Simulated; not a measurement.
## Defect calculation, host SiC

These are results of an electronic-structure code, DFT PBE, scalar-relativistic, plane waves, PAW, not measurements. (420 eV cutoff, 2×2×2 k-mesh, shifted by half a step, Gaussian smearing of 0.01 eV, collinear spin)

Host crystal, relaxed:

```
CELL_PARAMETERS angstrom
3.09194 0.00000 0.00000
-1.54597 2.67770 0.00000
0.00000 0.00000 5.07429
ATOMIC_POSITIONS crystal
Si 0.33333 0.66667 0.49958
Si 0.66667 0.33333 0.99958
C 0.33333 0.66667 0.87542
C 0.66667 0.33333 0.37542
```

Supercell of 48 atoms, rows in host cell vectors: -2 0 -1; 2 2 -1; 0 -2 -1. Atoms relax at the host's cell, keeping the symmetry that the supercell leaves at the site. The cell is small, so energies carry finite-size errors of tenths of an eV. The host's Kohn–Sham gap is 2.31 eV. Atoms are taken from and returned to the elements' standard states. Charged cells are corrected for image charges with the computed static dielectric tensor (mean 10.6) and aligned with the host's potential at far atoms (alignment terms reach 0.12 eV; the program doubts the alignment in some charges, where it is up to 0.02 eV). No band-filling term is added, and the Fermi level counts from the host's valence band top.

The defect is a foreign atom on a Si site at (0.333, 0.667, 0.500) of the host cell.

```json
{"charge": "+1", "E_f at the valence band top (eV)": "4.07", "over the neutral state (eV)": "-0.33", "moment (μB)": "1.00", "largest move (Å)": "0.05", "atoms near the site": "3 C at 1.93 Å, 1 C at 1.95 Å"}
{"charge": "0", "E_f at the valence band top (eV)": "4.39", "over the neutral state (eV)": "0.00", "moment (μB)": "2.00", "largest move (Å)": "0.08", "atoms near the site": "3 C at 1.96 Å, 1 C at 1.97 Å"}
{"charge": "-1", "E_f at the valence band top (eV)": "5.14", "over the neutral state (eV)": "0.75", "moment (μB)": "3.00", "largest move (Å)": "0.09", "atoms near the site": "4 C at 1.99 Å"}
```

Among the charges computed the stable one is +1 at the valence band top, changing to 0 at 0.33 eV, changing to -1 at 0.75 eV.

Which element is it? Judge by the nearest distance in charge 0 and covalent radii.
A. Ni
B. Ca
C. N
D. Rb
E. Re

A. The nearest neighbour is C at 1.96 Å, and the summed covalent radii with C are 2.52 Å for Ca, 1.47 Å for N, 2.00 Å for Ni, 2.96 Å for Rb, 2.27 Å for Re, so Ni fits best. Bonds can miss such sums by a tenth of an ångström or more.

Cost: 7 of the runs behind this needed 1.4 to 53 s of wall time each (median 17 s), on 1 to 4 threads of AMD EPYC 9R14 (Zen 4), where recorded. Among them: PBE single point, 2.6 s on 4 threads; PBE relaxation (3 runs), 45 to 53 s each on 4 threads. Launch command of the longest: `dft run input.yaml --threads 4 --pin off --max-ram 6144MiB --backend cpu --events-out ev --progress --plain --runs-dir out`. This isn't a like-for-like benchmark. Some machines were shared, and the program was a development build.
